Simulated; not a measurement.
A crystal relaxed with r2SCAN+rVV10 in a plane-wave code has space group P3m1 (No. 156) and a = 3.744 Å, c = 6.097 Å.

```json
{"atom": "Sn", "site": "1b", "x": "0.3333", "y": "0.6667", "z": "0.0078"}
{"atom": "Xx", "site": "1a", "x": "0.0000", "y": "0.0000", "z": "0.7467"}
{"atom": "S", "site": "1c", "x": "0.6667", "y": "0.3333", "z": "0.2455"}
```

With r2SCAN the valence top lies at k = (-0.094, 0.094, 0.229) and the conduction bottom at k = (0, 0.461, 0.336), 1.22 eV higher; the smallest vertical gap, at k = (0, 0.417, 1/4), is 1.78 eV. With HSE06 the valence top lies at k = (-0.094, 0.094, 0.229) and the conduction bottom at k = (0, 0.461, 0.336), 1.62 eV higher; the smallest vertical gap, at Γ, is 2.22 eV. Meshes: r2SCAN 12×12×4, HSE06 6×6×4. r2SCAN's ε∞ is 8.8 along x and y, 6.2 along z.

Task: Which element is Xx?
A. O
B. Te
C. Se

Result: C. Xx is Se: SnSeS (P3m1) from a database of computed structures. Around Sn lie 3 S at 2.60 Å and 3 Se at 2.68 Å; around Se lie 3 Sn at 2.68 Å; around S lie 3 Sn at 2.60 Å.

The values are computed, spin-unpolarised, and not measurements.

No spin-orbit coupling is included; it can move band edges with weight on the heavy atoms by tenths of an eV.

Where an edge lies off the special points, it is a point of the mesh or the k point where a search put PBE's edge or least direct gap, reused for the other functionals, whose own edges may lie a little apart.

Coordinates of k points refer to the reciprocal vectors of the primitive cell of the runs.

The meshes of the hybrids are coarse, so their gaps aren't converged to the digits shown.

Time and hardware: 8 timed runs behind this (inputs of 3 atoms) took 7.8 s to 4.4 min of wall time each (median 68 s), on 2 threads of Arm Neoverse V1. Of these: PBE band structure, 11 s; r2SCAN single point, 14 s; r2SCAN+rVV10 relaxation, 91 s; HSE06 single point, 2.6 min. Launch command: `dft run input.yaml --threads 2 --pin off --max-ram 2211MiB --backend cpu --events-out ev --progress --plain --runs-dir out`. Each time covers all that its run computed. The hosts were shared, and the program was a development build.
